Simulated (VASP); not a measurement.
**Zn2SeS in VASP: a PBE single point**

Zn2SeS built on the database structure prototype, under -0.6 % equal strain in all directions is computed at one geometry. Runs: PBE. The results are then set beside those of the unnamed code for the same cell.

Program: VASP 6.6.1. PAW datasets, plane waves. Calculated at 0 K for a non-magnetic cell.

## 1. The cell

The cell comes from an earlier relaxation with r2SCAN in another program, then strained, with the atoms relaxed again.

Space group R3m (No. 160), trigonal; a = 3.885 Å, c = 19.051 Å in the conventional setting, 20.75 Å³ an atom. Zn has 1 S at 2.32 Å and 3 Se at 2.41 Å; Zn has 3 S at 2.35 Å and 1 Se at 2.44 Å; Se has 4 Zn at 2.41–2.44 Å; S has 4 Zn at 2.32–2.35 Å.

The structure in full:

```xyz
4
Lattice="1.9426 1.1216 6.3502 -1.9426 1.1216 6.3502 0.0000 -2.2431 6.3502" Properties=species:S:1:pos:R:3 pbc="T T T"
Zn    0.0000    0.0000    0.0727
Zn    0.0000    0.0000    9.4559
Se    0.0000    0.0000   11.8948
S     0.0000    0.0000    2.3899
```

## 2. PBE at this geometry

INCAR

```
ENCUT = 520.000000
SIGMA = 0.020000
EDIFF = 1.00e-07
GGA = PE
PREC = Accurate
IBRION = -1
ISIF = 2
ISMEAR = -1
NBANDS = 26
NELM = 120
NSW = 0
LASPH = .TRUE.
LCHARG = .FALSE.
LWAVE = .FALSE.
LREAL = .FALSE.
```

KPOINTS

```
KPOINTS created by Atomic Simulation Environment
0
Gamma
8 8 8
0 0 0
```

KPOINTS_OPT

```
special points
8
Reciprocal
0.0000000000 0.0000000000 0.0000000000 1
-0.5000000000 -0.5000000000 -0.5000000000 1
-0.5000000000 -0.1874622838 -0.8125377162 1
-0.1874622838 0.1874622838 -0.5000000000 1
0.0000000000 0.0000000000 -0.5000000000 1
0.0000000000 0.3437311419 -0.3437311419 1
-0.3437311419 0.0000000000 -0.6562688581 1
-0.5000000000 0.0000000000 -0.5000000000 1
```

POSCAR

```
Zn Se S
 1.0000000000000000
     1.9425892666031288    1.1215544359981933    6.3502207319000004
    -1.9425892666031288    1.1215544359981933    6.3502207319000004
     0.0000000000000000   -2.2431088719963874    6.3502207319000004
 Zn  Se  S
   2   1   1
Cartesian
 -0.0000000000000000 -0.0000000000000000  0.0727119709522878
 -0.0000000000000000 -0.0000000000000004  9.4558610026836618
 -0.0000000000000000 -0.0000000000000006 11.8948267577982989
 -0.0000000000000000 -0.0000000000000001  2.3899089644336224
```

The run uses the recommended PBE PAW datasets (36 valence electrons a neutral cell).

On the command line:

```
$ mpirun -np 1 vasp_std
```

Standard output, without the iteration lines:

```text
POSCAR found type information on POSCAR ZnSeS
 POSCAR found :  3 types and       4 ions
 LDA part: xc-table for (Slater+PW92), standard interpolation
 POSCAR, INCAR and KPOINTS ok, starting setup
 FFT: planning ... GRIDC
 FFT: planning ... GRID_SOFT
 FFT: planning ... GRID
 WAVECAR not read
 entering main loop
 Start KPOINTS_OPT (optional k-point list driver)
k-point batch [1-8\8]
```

OSZICAR:

```text
N       E                     dE             d eps       ncg     rms          rms(c)
DAV:   1     0.238186305181E+03    0.23819E+03   -0.17136E+04  3388   0.163E+03
DAV:   2     0.963162598040E+01   -0.22855E+03   -0.21894E+03  3444   0.341E+02
DAV:   3    -0.130072044476E+02   -0.22639E+02   -0.22429E+02  4162   0.107E+02
DAV:   4    -0.134991182441E+02   -0.49191E+00   -0.49096E+00  3848   0.158E+01
DAV:   5    -0.135048559201E+02   -0.57377E-02   -0.57364E-02  4074   0.168E+00    0.863E+00
DAV:   6    -0.128012054591E+02    0.70365E+00   -0.14393E+00  5038   0.339E+01    0.654E+00
DAV:   7    -0.127858373239E+02    0.15368E-01   -0.95477E-01  3602   0.586E+00    0.282E+00
DAV:   8    -0.127825507346E+02    0.32866E-02   -0.23202E-02  4290   0.150E+00    0.887E-01
DAV:   9    -0.127829969166E+02   -0.44618E-03   -0.96228E-03  4526   0.147E+00    0.309E-01
DAV:  10    -0.127830693030E+02   -0.72386E-04   -0.12866E-03  3858   0.551E-01    0.195E-01
DAV:  11    -0.127831751247E+02   -0.10582E-03   -0.27973E-04  4298   0.421E-01    0.826E-02
DAV:  12    -0.127832522665E+02   -0.77142E-04   -0.14572E-04  3588   0.241E-01    0.275E-02
DAV:  13    -0.127832561991E+02   -0.39326E-05   -0.23679E-05  4196   0.104E-01    0.193E-02
DAV:  14    -0.127832602280E+02   -0.40289E-05   -0.17713E-05  3632   0.379E-02    0.360E-03
DAV:  15    -0.127832609999E+02   -0.77188E-06   -0.27730E-06  3674   0.194E-02    0.314E-03
DAV:  16    -0.127832610229E+02   -0.23011E-07   -0.40155E-07  3950   0.143E-02
   1 F= -.12783261E+02 E0= -.12783261E+02  d E =-.645981E-11
       N       E                     dE             ncg
DAV:   1     0.545712632524E+04   -0.68798E+04      416
DAV:   2     0.362679573251E+04   -0.18303E+04      440
DAV:   3     0.344891916669E+04   -0.17788E+03      524
DAV:   4     0.344524158385E+04   -0.36776E+01      450
DAV:   5     0.344520088886E+04   -0.40695E-01      522
DAV:   6     0.344520004297E+04   -0.84589E-03      480
DAV:   7     0.344520002017E+04   -0.22802E-04      522
DAV:   8     0.344520001949E+04   -0.67852E-06      472
DAV:   9     0.344520001947E+04   -0.18025E-07      354
```

The lines after F= are the extra pass for the points of KPOINTS_OPT, at fixed density; their E is not a total energy.

OUTCAR, selected sections:

```text
k-points           NKPTS =     65   k-points in BZ     NKDIM =     65   number of bands    NBANDS=     26

   NELECT =      36.0000    total number of electrons

   dimension x,y,z NGX =    50 NGY =   50 NGZ =   50
   dimension x,y,z NGXF=   100 NGYF=  100 NGZF=  100

  energy-cutoff  :      520.00
  volume of cell :       83.01
      direct lattice vectors                 reciprocal lattice vectors
     1.942589267  1.121554436  6.350220732     0.257388429  0.148603279  0.052491614
    -1.942589267  1.121554436  6.350220732    -0.257388429  0.148603279  0.052491614
     0.000000000 -2.243108872  6.350220732     0.000000000 -0.297206558  0.052491614

 k-points in reciprocal lattice and weights: KPOINTS created by Atomic Simulation Env
   0.00000000  0.00000000  0.00000000       0.002
   0.12500000  0.00000000 -0.00000000       0.012
   0.25000000  0.00000000 -0.00000000       0.012
   0.37500000  0.00000000  0.00000000       0.012
   0.50000000  0.00000000 -0.00000000       0.006
   0.12500000  0.12500000 -0.00000000       0.012
   0.25000000  0.12500000  0.00000000       0.023
   0.37500000  0.12500000 -0.00000000       0.023
[... 57 more k-points ...]

 E-fermi :   2.6209

 k-point     1 :       0.0000    0.0000    0.0000
  band No.  band energies     occupation
      1     -11.3007      2.00000
      2     -10.4042      2.00000
      3      -4.5375      2.00000
      4      -4.5375      2.00000
      5      -4.4955      2.00000
      6      -4.3343      2.00000
      7      -4.3343      2.00000
      8      -4.0762      2.00000
      9      -4.0762      2.00000
     10      -3.9706      2.00000
     11      -3.9706      2.00000
     12      -3.8506      2.00000
     13      -3.3702      2.00000
     14       0.9948      2.00000
     15       0.9948      2.00000
     16       2.0048      2.00000
     17       2.2124      2.00000
     18       2.2124      2.00000
     19       3.7660      0.00000
     20       5.0791      0.00000
     21       8.0970      0.00000
     22       8.0970      0.00000
     23       8.1517      0.00000
     24       8.7221      0.00000
     25       8.7221      0.00000
     26      10.8511      0.00000

 k-point     2 :       0.1250    0.0000   -0.0000
  band No.  band energies     occupation
      1     -11.1966      2.00000
      2     -10.3526      2.00000
      3      -4.5385      2.00000
      4      -4.5124      2.00000
      5      -4.4775      2.00000
      6      -4.3359      2.00000
      7      -4.3111      2.00000
      8      -4.0960      2.00000
      9      -4.0763      2.00000
     10      -3.9990      2.00000
     11      -3.9721      2.00000
     12      -3.8447      2.00000
     13      -3.1845      2.00000
     14       0.2522      2.00000
     15       0.8330      2.00000
     16       1.1347      2.00000
     17       1.8161      2.00000
     18       1.9506      2.00000
     19       4.6713      0.00000
     20       5.8708      0.00000
     21       7.7356      0.00000
     22       8.1980      0.00000
     23       8.4952      0.00000
     24       8.5711      0.00000
     25       9.1768      0.00000
     26      10.8993      0.00000

 k-point     3 :       0.2500    0.0000   -0.0000
  band No.  band energies     occupation
      1     -10.9158      2.00000
      2     -10.2356      2.00000
      3      -4.5300      2.00000
      4      -4.4501      2.00000
      5      -4.4238      2.00000
      6      -4.3427      2.00000
      7      -4.2572      2.00000
      8      -4.1129      2.00000
      9      -4.0763      2.00000
     10      -4.0214      2.00000
     11      -3.9692      2.00000
     12      -3.8220      2.00000
     13      -2.7968      2.00000
     14      -0.9297      2.00000
     15      -0.3784      2.00000
     16       0.4826      2.00000
     17       1.2649      2.00000
     18       1.4023      2.00000
     19       5.7110      0.00000
     20       6.4270      0.00000
     21       7.3132      0.00000
     22       8.3545      0.00000
     23       9.2949      0.00000
     24       9.3589      0.00000
     25      10.2493      0.00000
     26      10.4705      0.00000

[... the tables of k-points 4 to 65 left out ...]

  Total        1.9339777      1.9339777      1.9504486      0.0000000     -0.0000000     -0.0000000
  in kB       37.3267884     37.3267884     37.6446858      0.0000000     -0.0000000     -0.0000000
  external PRESSURE =      37.4327542 kB  Pullay stress =       0.0000000 kB

 POSITION                                       TOTAL-FORCE (eV/Angst)
 -----------------------------------------------------------------------------------
      0.00000     -0.00000      0.07271         0.000000     -0.000000      0.031831
      0.00000      0.00000      9.45586         0.000000      0.000000     -0.028822
      0.00000     -0.00000     11.89483         0.000000      0.000000     -0.028579
      0.00000     -0.00000      2.38991         0.000000     -0.000000      0.025570
 -----------------------------------------------------------------------------------
    total drift:                               -0.000000     -0.000000     -0.000070

  FREE ENERGIE OF THE ION-ELECTRON SYSTEM (eV)
  ---------------------------------------------------
  free  energy   TOTEN  =       -12.7832610229 eV

  energy  without entropy=      -12.7832610229  energy(sigma->0) =      -12.78326102
```

Hardware: 1 MPI rank of Intel Xeon Platinum 8488C, shared host.

The levels at the points of KPOINTS_OPT are read from vasprun.xml.

Near the gap, in eV above the top of the last filled band v; c is the band after it:

| point | v−1 | v | c | c+1 |
| --- | --- | --- | --- | --- |
| Γ | 0.00 | 0.00 | 1.55 | 2.87 |
| T | -0.25 | -0.25 | 2.73 | 3.27 |
| H_2 | -2.03 | -1.73 | 4.08 | 4.14 |
| H_0 | -2.03 | -1.73 | 4.08 | 4.14 |
| L | -2.15 | -1.47 | 3.66 | 4.07 |
| S_0 | -2.09 | -1.74 | 3.87 | 4.81 |
| S_2 | -2.09 | -1.74 | 3.87 | 4.81 |

The PBE gap is 1.55 eV, direct at Γ. The pressure is 3.74 GPa, and the largest force is 0.032 eV/Å, on atom 1 (Zn).

## 3. Summary

```
level  gap (eV)  pressure (GPa)  unnamed: gap (eV)  unnamed: pressure (GPa)
  PBE      1.55            3.74              1.55                    3.52
```

The two programs agree on the gap within 0.01 eV. Each program uses its own PAW datasets and cutoff. VASP's cell holds 36 valence electrons and the unnamed code's 46.

Run time: the PBE single point behind this (4 atoms in its input) took 5.1 min of wall time on one MPI rank of Intel Xeon Platinum 8488C. The machine was shared with other jobs, which can slow a run.
